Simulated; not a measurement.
Al on a Ti site in SrTiO3

Computed with a plane-wave PAW code (scalar-relativistic, PAW set soft_2): PBEsol, collinear spin, 420 eV cutoff, k-mesh 3×3×3.

The relaxed host crystal (Kohn–Sham gap 1.85 eV):

```
Sr Ti O
1.0
     3.89114    0.00000    0.00000
     0.00000    3.89114    0.00000
     0.00000    0.00000    3.89114
Sr Ti O
1 1 3
Direct
  0.00000 0.00000 0.00000
  0.50000 0.50000 0.50000
  0.50000 0.00000 0.50000
  0.50000 0.50000 0.00000
  0.00000 0.50000 0.50000
```

Supercell of 35 atoms, rows of the matrix [[-1,1,-1],[2,1,0],[0,-2,-1]] times the cell vectors; Al on a Ti site at (0.500, 0.500, 0.500) in fractions of the cell above. Atoms are relaxed at the host's cell. The cell loses 1 of its 7 Ti, so this is a heavily doped crystal.

Distances from the Al atom (Å), by shell of the perfect crystal:

| shell | perfect crystal | relaxed, charge 0 |
| --- | --- | --- |
| 6 O | 1.95 | 1.92 |

```json
{"charge": "0", "moment of the cell (μB)": "0.00", "moment on Al (μB)": "0.00", "gap of the cell on the mesh (eV)": "0.00", "carriers": "in a band of the host or near its edge"}
```

On this mesh the host's own supercell has a gap of 1.91 eV.

Task: What do these numbers say about the valence and the carriers?

Result: At charge 0 a carrier lies in a band of the host or at its edge (levels aligned by the semicore states), so it isn't shown to be bound to the defect (semilocal functionals spread carriers too far and can miss a bound one), and no level is taken from that state.

No formation energy is given, since the neutral cell holds a carrier in a band.

Caveats: a moment set at the start was lost; the odd electron ends without a moment, so a state with one unpaired electron may lie lower; semilocal functionals make gaps too small, which shifts levels too; small supercell, so energies and levels can be off by tenths of an eV; the atoms kept the symmetry of the start, so a distorted state could lie lower.

The numbers fit Al³⁺ on a Ti⁴⁺ site, an acceptor that leaves one hole per Al. The closed gap agrees with this: the hole probably sits at the top of the valence band, which is mostly O 2p, rather than on Al. Oxidation beyond Al³⁺ would have to break into the neon core, so oxygen is the natural place for the missing electron. The zero moment on Al fits this valence but doesn't prove it, since the whole cell has none.

The Al–O distance shortens from 1.95 to 1.92 Å, as expected for the smaller Al³⁺ ion. The change is modest, probably because the lower cation charge attracts oxygen less strongly and partly offsets the size effect.

Experiment knows holes trapped on oxygen beside Al in this host. The band-like hole found here doesn't rule them out, because six equal Al–O bonds give no single oxygen the deeper potential that would trap a hole. Compensation by oxygen vacancies, common in acceptor-doped titanates, remains untested.

Cost: 5 of the runs behind this took 1.2 s to 1.7 min of wall time each (median 4.6 s), on 8 threads of Arm Neoverse V2. For example: PBEsol cell relaxation (5 atoms), 2.5 s; PBEsol single point (35 atoms), 4.6 s; PBEsol phonon run, 18 s; PBEsol relaxation (35 atoms), 1.7 min. Launch command: `dft run input.yaml --threads 8 --pin off --max-ram 16384MiB --backend cpu --events-out ev --progress --plain --runs-dir out`. Each time covers all that its run computed. The machines were shared with other jobs. The program was a development build.
